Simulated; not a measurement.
Runs of the program on ScF3. It takes space group Pm-3m (No. 221, cubic). The conventional cell has a = 4.012 Å, b = 4.012 Å, c = 4.012 Å, α = 90.00°, β = 90.00°, γ = 90.00°. Sc (site symmetry m-3m) has 6 F at 2.01 Å as nearest neighbours. F (site symmetry 4/mmm) has 2 Sc at 2.01 Å as nearest neighbours.

```tsv
task	level	cell	smearing	gap on the mesh (eV)	pressure (GPa)	relaxed volume (Å³/atom)
relaxation of cell and atoms	PBE+D3(BJ)	relaxed	fermi-dirac 0.05 eV	6.23	0.0	16.58
relaxation of cell and atoms	RPBE+D3(BJ)	relaxed	fermi-dirac 0.05 eV	6.27	0.0	16.64
relaxation of cell and atoms	PBE+D4	relaxed	fermi-dirac 0.05 eV	6.24	0.0	16.57
relaxation of cell and atoms	RPBE+D4	relaxed	fermi-dirac 0.05 eV	6.20	0.0	(b)
single point	PBE	as given	gaussian 0.028 eV	6.37	(a)	-
```

Alike in all rows: potentials or basis built-in PAW; no spin polarisation; k mesh 7 × 7 × 7; cutoff (eV) 420.

Task: Estimate the missing entries.

Result: (a) 3.7; (b) 16.88.

Caveats: odd divisions of the mesh miss points on the zone boundary, where band edges often lie, so the gap on the mesh can be too wide; the plane-wave basis is chosen anew once the cell has moved, so the energies of steps on either side of that aren't comparable (some runs); the PAW data sets come from PBE, with cores solved anew for the run's functional, which leaves a small shift of forces and pressure (some runs).

A k mesh can miss the band edges.

Wall times with 4 atoms in the input: PBE single point, 1.9 s; RPBE+D3(BJ) cell relaxation, 8.4 s; PBE+D3(BJ) cell relaxation, 9.7 s; PBE+D4 cell relaxation, 10 s; RPBE+D4 cell relaxation, 12 s. They ran on 2 threads of AMD EPYC (Zen 3). This isn't a like-for-like benchmark. The hosts were shared, and the program was a development build.
